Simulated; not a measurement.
## Run, Ca₄Sb₂O

input.yaml

```yaml
crystal:
  lattice:
    - [0.0, 4.705605, 0.0]
    - [4.705605, 0.0, 0.0]
    - [2.352802, 2.352802, -8.220974]
  atoms:
    - { symbol: Ca, position: [0.5, 0.0, 0.0] }
    - { symbol: Ca, position: [0.0, 0.5, 0.0] }
    - { symbol: Ca, position: [0.3332, 0.3332, 0.3336] }
    - { symbol: Ca, position: [0.6668, 0.6668, 0.6664] }
    - { symbol: O, position: [0.5, 0.5, 0.0] }
    - { symbol: Sb, position: [0.1387, 0.1387, 0.7226] }
    - { symbol: Sb, position: [0.8613, 0.8613, 0.2774] }
  symmetry: { tolerance: 0.0003 }
kpoints:
  mp_grid: { grid: [3, 3, 3], shift: [0, 0, 0] }
magnetization:
  spin_polarized: false
scf:
  occupations: { method: gaussian, width: 0.0583 }
hamiltonian:
  pseudopotentials: { kind: paw }
  xc: pbe0
total_charge: 1
basis:
  ecutwfc: 420
  fft_grid_basis: typed
output:
  forces: true
  stress: true
  eigenvalues: true
  bader: true
  populations: true
  elf: true
  write_potential: true
  volumetric_format: npy
  dos:
    e_range: [-12, 8]
    de: 0.05
    projected: { site_lists: { Ca: [Ca], O: [O], Sb: [Sb] } }
```

Output (shortened):

```
Warning: output.stress: scf.convergence.dr2_threshold = 1e-7 eV (the SCF's general default) is looser than the 7e-10 eV advised for a printed stress (1e-10 eV for each atom of the cell: 7).
Warning: output.stress: scf.exx.energy_threshold = 1e-6 eV is looser than the 7e-8 eV advised for a stress under a hybrid functional (1e-8 eV for each atom of the cell: 7). Every SCF of the exchange loop can meet its threshold on dr2 while the loop round them stops early: no threshold on dr2 bounds what that leaves in the stress. Set scf.exx.energy_threshold to 7e-8 eV or tighter.
Pseudopotentials: kind: paw
Pseudopotential: Ca, paw, valence charge 10, recommended cutoff 420 eV (normal), Ca.paw
Pseudopotential: O, paw, valence charge 6, recommended cutoff 420 eV (normal), O.paw
Pseudopotential: Sb, paw, valence charge 15, recommended cutoff 420 eV (normal), Sb.paw
Functional definition: PBE0
  exchange = (1 - a)*pbe_x(kappa = kappa, mu = beta*pi^2/3) + a*exact_x
  correlation = pbe_c(beta = beta)
Crystal: 7 atoms, lattice volume = 182.035 Å³
Basis set: ecut = 420 eV, 3587 PW (Γ), exchange–correlation on 64×64×120 points (8 copies of the dense FFT grid, shifted against one another)
Bands: 45, of which v1, the nominal top of the filled ones, is band 38 counted from 1 (37 counted from 0)
Symmetry: 16 space group operations
Space group: I4/mmm (ITA 139), of the structure as read, at distance tolerance 1.7e-3 Å
k-points: 6 of 27
Initial density: superposition of atomic densities (neutral atoms scaled as one to the charged cell's electrons: chi_scale 0, normalization atom), corrected by the library's trained network
Functional: x = pbe(κ = 0.804, μ = 0.2195), c = pbe(β = 0.0667), warm-up for x = 0.75 pbe(κ = 0.804, μ = 0.2195) + 0.25 exact, c = pbe(β = 0.0667)
SCF iter   1: F=—  Δρ=2.81e-2  dr2=2.12e0
SCF iter   2: F=—  Δρ=8.62e-3  dr2=9.10e-1  defer=2
SCF iter   3: F=—  Δρ=6.40e-3  dr2=1.99e-1  defer=13
SCF iter   4: F=—  Δρ=2.22e-3  dr2=1.45e-2
SCF iter   5: F=—  Δρ=8.03e-4  dr2=1.77e-3
SCF iter   6: F=—  Δρ=3.32e-4  dr2=3.99e-4
SCF iter   7: F=—  Δρ=1.27e-4  dr2=5.71e-5
SCF iter   8: F=—  Δρ=4.56e-5  dr2=7.42e-6
SCF iter   9: F=—  Δρ=1.53e-5  dr2=5.46e-7
SCF iter  10: F=—  Δρ=5.07e-6  dr2=4.98e-8
…
SCF iter   2: F=—  Δρ=1.79e-5  dr2=1.08e-5
SCF iter   3: F=—  Δρ=1.36e-5  dr2=1.23e-6
SCF iter   4: F=—  Δρ=2.24e-6  dr2=7.41e-7
SCF iter   5: F=—  Δρ=3.44e-6  dr2=2.08e-7  defer=2
SCF iter   6: F=—  Δρ=3.65e-7  dr2=1.72e-7
SCF iter   7: F=—  Δρ=1.12e-6  dr2=4.95e-8 (applied; sched 1.00e-12)
SCF iter   8: F=—  Δρ=7.61e-7  dr2=2.02e-8 (applied; sched 1.00e-12)
SCF iter   9: F=—  Δρ=1.51e-6  dr2=4.13e-8 (applied; sched 1.00e-12)
SCF iter  10: F=-20831.3616 eV  Δρ=5.54e-7  dr2=8.34e-10 (applied; sched 1.00e-12)
hybrid outer 2: dexx = +2.602e-5 eV, tail = 3.68e-8 eV, Δε = 3.54e-3 eV (about 7.28e-5 eV left of the loop's levels), ΔF = 3.75e-3 eV/Å (tail 5.80e-4)
Free energy (F): -20831.3616 eV
Frozen-core exchange: fock
Harris-Foulkes:  -20831.3616 eV  (|F-HF|=7.35e-10)
Internal energy: -20831.3550 eV  (E = F + TS)
E sigma→0 (E₀):  -20831.3583 eV
Entropy (-TS):   -0.0066 eV (-0.939 meV/atom)
Fermi energy:    7.1736 eV
--- Per-component energies (eV) ---
  E_band       = -1090.6664
  E_kinetic    = 1692.4001
  E_local      = -6815.0888  (includes V_loc(G=0)·N_el)
  E_nonlocal   = 1023.1129
  E_hartree    = 2721.7250
  E_xc         = -688.6529
  E_vxc        = -743.3902  (∫ρ·V_xc dr)
  E_exx        = -243.8140  (= α·E_x^exact, valence–valence)
  E_paw        = -12718.4025  (= ΣΔE_a)
  E_vpaw       = -1203.5229  (= ΣTr[D̂ρ^β])
  E_aug_tail   = 0.0024  (compensation charges beyond the density's cutoff)
  E_ewald      = -5802.1097
  E_core_change = -0.5275  (= ΣΔE_core)
  E_smearing   = -0.0066  (= −TS)
  E_deformation_potential = 14.9747  (in the stress; not in F)
--- Forces (eV/Å), atoms counted from 1 ---
  atom   1  Ca     0.0000     0.0000     0.0000
  atom   2  Ca     0.0000     0.0000     0.0000
  atom   3  Ca     0.0000     0.0000     0.1493
  atom   4  Ca     0.0000     0.0000    -0.1493
  atom   5  O      0.0000     0.0000     0.0000
  atom   6  Sb     0.0000     0.0000     0.1489
  atom   7  Sb     0.0000     0.0000    -0.1489
--- Stress (GPa, compression-positive) ---
        2.6546       0.0000       0.0000
        0.0000       2.6546       0.0000
        0.0000       0.0000       4.0119
  P = ⅓ Tr σ = 3.1070 GPa (31.070 kbar)
```

Origin: a database entry at a rescaled volume. Caveats: the exchange threshold is loose for a stress; the SCF threshold is loose for a stress; odd electron count without spin polarisation, so a magnetic state may lie lower; hybrid functional on a coarse k mesh; charged cell with a uniform background.

The run behind this (7 atoms in its input) took 70 s of wall time on 2 threads (processor not recorded). The program was a development build.
